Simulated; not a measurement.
## CdS (Greenockite): the effect of functional

CdS (Greenockite):

```
Cd S
1.0
     4.17748    0.00000    0.00000
    -2.08874    3.61781    0.00000
     0.00000    0.00000    6.78162
Cd S
2 2
Direct
  0.66667 0.33333 0.50000
  0.33333 0.66667 0.00000
  0.66667 0.33333 0.87500
  0.33333 0.66667 0.37500
```

The cell isn't the ideal one: volume scaled by 1.02.

Alike in all runs:

| Property | Result |
| --- | --- |
| Program | unnamed code |
| Task | single point |
| Potentials or basis | all-electron LAPW, scalar-relativistic |
| Cutoff | 224 eV (chosen from the basis error) |
| Basis error allowed | 0.002 eV/atom |
| k mesh | 7 × 7 × 4 |
| Occupations | fermi-dirac, width 0.05 eV |
| Spin | no spin polarisation |

| functional | gap on the mesh (eV) | pressure (GPa) | largest force (eV/Å) |
| --- | --- | --- | --- |
| LDA | ? | ? | ? |
| PBEsol | 1.01 | -2.0 | 0.06 |
| r2SCAN | 1.61 | -0.5 | 0.07 |

Task: What does the run with functional LDA give?

Result: gap on the mesh 0.86 eV; pressure -4.1 GPa; largest force 0.06 eV/Å.

Wall times with 4 atoms in the input: LDA single point, 18 s on 2 threads of Arm Neoverse V2; r2SCAN single point, 21 s on 2 threads of Arm Neoverse V2; PBEsol single point, 22 s on 2 threads of Arm Neoverse V1. The times give a sense of scale, and aren't a controlled comparison. The hosts were shared with other jobs. The program was a development build.
